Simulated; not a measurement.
A plane-wave DFT run (scalar-relativistic PAW potentials unless the input names others): input and command.

```yaml
crystal:
  lattice:
    - [1.85943896, 1.07354758, 1.67984656]
    - [-1.85943896, 1.07354758, 1.67984656]
    - [0.0, -2.14709517, 1.67984656]
  atoms:
    - { symbol: Ge, position: [0.2616851978, 0.2616851978, 0.2616851978] }
    - { symbol: Ge, position: [0.7383148022, 0.7383148022, 0.7383148022] }
    - { symbol: P, position: [0.7826299118, 0.259533479, 0.7826299118] }
    - { symbol: P, position: [0.7826299118, 0.7826299118, 0.259533479] }
    - { symbol: P, position: [0.259533479, 0.7826299118, 0.7826299118] }
    - { symbol: P, position: [0.2173700882, 0.740466521, 0.2173700882] }
    - { symbol: P, position: [0.740466521, 0.2173700882, 0.2173700882] }
    - { symbol: P, position: [0.2173700882, 0.2173700882, 0.740466521] }
basis:
  ecutwfc: 420
kpoints:
  mp_grid: { grid: [6, 6, 6] }
hamiltonian:
  xc: pbe
  dispersion: d3bj
scf:
  occupations: { method: gaussian, width: 0.1 }
  max_iter: 100
output:
  forces: true
  eigenvalues: true
  stress: true
```

```bash
dft run input.yaml --threads 2 --pin off --max-ram 5120MiB --backend cpu --events-out ev --progress --plain --runs-dir out
```

Abridged log:
```
Basis set: ecut = 420 eV, 395 PW (Γ), exchange–correlation on 40×40×40 points (8 copies of the dense FFT grid, shifted against one another)
Bands: 37, of which v1, the nominal top of the filled ones, is band 29 counted from 1 (28 counted from 0)
Symmetry: 12 space group operations
k-points: 32 of 216
SCF iter   1: F=—  HF=-12865.945662 eV  |F-HF|=—  |Δ(HF+E_count)|=         —  Δρ=3.05e0  dr2=7.54e2  ethr=1.77e-3  ⟨swp⟩=23.6  Hψ=13683  notcnv=0  defer=30
SCF iter   2: F=—  HF=-12639.782143 eV  |F-HF|=—  |Δ(HF+E_count)|=    2.26e2  Δρ=1.02e0  dr2=2.01e2  ethr=1.77e-3  ⟨swp⟩=17.7  Hψ=11169  notcnv=0  defer=118
SCF iter   3: F=—  HF=-12554.462547 eV  |F-HF|=—  |Δ(HF+E_count)|=    8.53e1  Δρ=3.59e-1  dr2=1.08e1  ethr=1.77e-3  ⟨swp⟩=14.0  Hψ=7804  notcnv=0  defer=96
SCF iter   4: F=—  HF=-12550.217798 eV  |F-HF|=—  |Δ(HF+E_count)|=    4.24e0  Δρ=1.43e-1  dr2=2.36e0  ethr=1.77e-3  ⟨swp⟩=8.9  Hψ=4780  notcnv=0  defer=94
SCF iter   5: F=—  HF=-12549.143015 eV  |F-HF|=—  |Δ(HF+E_count)|=    1.07e0  Δρ=2.31e-2  dr2=4.59e-2  ethr=1.77e-3  ⟨swp⟩=7.7  Hψ=3682  notcnv=0  defer=84
SCF iter   6: F=—  HF=-12549.147657 eV  |F-HF|=—  |Δ(HF+E_count)|=   4.64e-3  Δρ=4.54e-3  dr2=1.40e-3  ethr=7.92e-5  ⟨swp⟩=4.8  Hψ=3703  notcnv=0  defer=82
SCF iter   7: F=—  HF=-12549.147783 eV  |F-HF|=—  |Δ(HF+E_count)|=   1.26e-4  Δρ=1.24e-3  dr2=1.07e-4  ethr=2.42e-6  ⟨swp⟩=4.4  Hψ=3166  notcnv=0  defer=47
automatic band count: iteration 7 solves 36 bands in place of 37: the levels show a gap, and the empty bands left out lie too high to hold charge; the band table lists the bands solved (type scf.n_extra_bands for more)
SCF iter   8: F=—  HF=-12549.147831 eV  |F-HF|=—  |Δ(HF+E_count)|=   4.79e-5  Δρ=2.33e-4  dr2=5.60e-6  ethr=1.85e-7  ⟨swp⟩=4.1  Hψ=3118  notcnv=0  defer=47
SCF iter   9: F=—  HF=-12549.147761 eV  |F-HF|=—  |Δ(HF+E_count)|=   6.99e-5  Δρ=5.23e-5  dr2=2.06e-7  ethr=9.66e-9  ⟨swp⟩=4.4  Hψ=3354  notcnv=0  defer=47
SCF iter  10: F=-12549.147761 eV  HF=-12549.147761 eV  |F-HF|=4.84e-9  |Δ(HF+E_count)|=   2.73e-8  Δρ=7.07e-6  dr2=2.43e-9  ethr=1.72e-10  ⟨swp⟩=42.5  Hψ=18025  notcnv=0
SCF 1 converged in 10 iterations: F = -12549.147761 eV  dr2 = 2.43e-9
SCF converged after 10 iterations
Free energy (F): -12549.147761 eV
Harris-Foulkes:  -12549.147761 eV  (|F-HF|=4.84e-9)
Internal energy: -12549.137685 eV  (E = F + TS)
E sigma→0 (E₀):  -12549.142723 eV
Entropy (-TS):   -0.010076 eV (-1.260 meV/atom)
Fermi energy:    72.432793 eV
  E_disp       = -22.739795  (pairwise vdW)
--- Forces (eV/Å), atoms counted from 1 ---
  atom   1  Ge     0.00000000     0.00000002   -24.05693796
  atom   2  Ge     0.00000000    -0.00000002    24.05693796
  atom   3  P    -44.11642014    25.47062715  -112.10739840
  atom   4  P      0.00000000   -50.94125397  -112.10739847
  atom   5  P     44.11642014    25.47062715  -112.10739840
  atom   6  P     44.11642014   -25.47062715   112.10739840
  atom   7  P    -44.11642014   -25.47062715   112.10739840
  atom   8  P      0.00000000    50.94125397   112.10739847
--- Stress (GPa, compression-positive) ---
     8041.543729       0.000000       0.000000
        0.000000    8041.543729       0.000001
        0.000000       0.000001    7087.676829
  P = ⅓ Tr σ = 7723.5881 GPa (77235.881 kbar)
```

The run was meant for a cell not far from equilibrium. What should be changed?

The fault is a lattice far too small (lattice vectors times 0.529). Setting it back cures it. The run converged all the same, with an energy at zero smearing 72.3 eV/atom above the reference's, pressure 7723.59 GPa, largest force 123.138 eV/Å, no gap on the mesh, so convergence alone doesn't show that an input is right. A reference run of the cell with lattice vectors 3.5138 2.0287 3.1745; -3.5138 2.0287 3.1745; 0.0000 -4.0574 3.1745 Å and the atoms in their places converged, and the end of its own relaxation has pressure 0.01 GPa, largest force 0.009 eV/Å, no gap on the mesh.

It took 3.9 s on 2 threads of Arm Neoverse V1, with other jobs on the host, peak memory 0.34 GiB.